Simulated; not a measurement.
Low-index surfaces of NaTl, space group Fd-3m (No. 227). Relaxed bulk:

```cif
data_structure
_symmetry_space_group_name_H-M 'Fd-3m:1'
_symmetry_Int_Tables_number 227
_cell_length_a 7.6784
_cell_length_b 7.6784
_cell_length_c 7.6784
_cell_angle_alpha 90.000
_cell_angle_beta 90.000
_cell_angle_gamma 90.000
_cell_volume 452.69
loop_
_atom_site_label
_atom_site_type_symbol
_atom_site_symmetry_multiplicity
_atom_site_Wyckoff_symbol
_atom_site_fract_x
_atom_site_fract_y
_atom_site_fract_z
_atom_site_occupancy
Na1 Na 8 a 0.50000 0.00000 0.50000 1
Tl1 Tl 8 b 0.00000 0.00000 0.50000 1
```

Miller indices refer to the conventional cell, a = 7.678 Å, b = 7.678 Å, c = 7.678 Å, α = 90.00°, β = 90.00°, γ = 90.00°.

Level of theory: DFT PBE, scalar-relativistic, plane waves, PAW. Cutoff 420 eV, Γ-centred meshes, Gaussian smearing of 0.10 eV, no spin polarisation.

All atoms of each slab relax at the bulk's in-plane cell, with a dipole correction; γ is the mean of a slab's two faces. Bonds are neighbours within 10 % of the shortest distances in the bulk.

Q: How do these faces compare: (110), ending in NaTl; (111), ending in Na?

A: 
| face | planes | thickness (Å) | area (Å²) | cut bonds per Å² | γ as cut (J/m²) | γ relaxed (J/m²) |
| --- | --- | --- | --- | --- | --- | --- |
| (110), ending in NaTl | 4 | 8.1 | 41.69 | 0.192 | 0.30 | 0.27 |
| (111), ending in Na | 12 | 12.2 | 25.53 | 0.235 | 0.28 | 0.27 |

Q: Which shape does a crystal take in vacuum at zero temperature, if only these faces and their equivalents are allowed (Wulff construction)?

A: Shares of the surface area: (110) 68 %, (111) 32 %. Faces that weren't computed or are left out here could take a part.

Faces whose slabs rebuild by over 0.8 Å, distort in their middle or lose their symmetry through the k mesh, and polar cuts of insulators, are left out. Of the terminations computed for a plane the cheapest is shown.

The slabs are thin, so differences under about 0.05 J/m² or 0.1 eV aren't settled, and faces are 1×1 cells, without the reconstructions that some real ones have. Spin-orbit coupling is left out, which matters for the bands of heavy elements.

Wall times, where recorded: PBE cell relaxation (2 runs, 4 atoms), 2.3 to 5.2 s each; PBE single point (4 runs, 4 to 16 atoms), 2.3 to 53 s each; PBE relaxation (2 runs, 12 to 16 atoms), 29 s to 4 min each. They ran on 4 threads of AMD EPYC 9R45 (Zen 5) or Arm Neoverse V1. Launch command: `dft run input.yaml --threads 4 --pin off --max-ram 10240MiB --backend cpu --events-out ev --progress --plain --runs-dir out`. Each time covers all that its run computed. The hosts were shared, and the program was a development build.
